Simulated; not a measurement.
Space group R-3m:H (No. 166). a = 4.584 Å, b = 4.584 Å, c = 23.949 Å, α = 90.00°, β = 90.00°, γ = 120.00°
```csv
atom,site,symmetry,x,y,z
Tl,3a,-3m,0.0000,0.0000,0.0000
Bi,3b,-3m,0.6667,0.3333,0.8333
Te,6c,3m,0.0000,0.0000,0.7593
```

Equation of state of this TlBiTe2 structure (not necessarily the ground state), with shape and atoms relaxed at each volume where symmetry leaves them free. Computed with DFT PBE, scalar-relativistic, plane waves, PAW.

Cutoff 420 eV; k points 9×9×9 on the computed 4-atom cell (Γ-centred); Gaussian smearing, width 0.02 eV; no spin polarisation.

```tsv
V (Å³/atom)	E − E(largest V) (meV/atom)	P (GPa)	gap on mesh (eV)
33.051	4.64	3.36	0.23
34.141	-13.49	2.03	0.32
35.230	-23.37	0.93	0.39
36.320	-26.38	-0.01	0.43
37.410	-23.62	-0.79	0.46
38.499	-16.10	-1.43	0.50
39.952	0.00	-2.12	0.54
```

Fit a third-order Birch–Murnaghan equation to E(V).

V0 = 36.31 Å³/atom, B0 = 28 GPa, B0' = 5.1.

Spin-orbit coupling is left out, which matters for the bands of heavy elements.

Time and hardware: 6 of the runs behind this (PBE fixed-volume relaxation; inputs of 4 atoms) needed 99 s to 2.3 min of wall time each (median 2 min), on one thread of Intel Xeon Platinum 8259CL (Skylake/Cascade Lake). The hosts were shared with other jobs. The program was a development build.
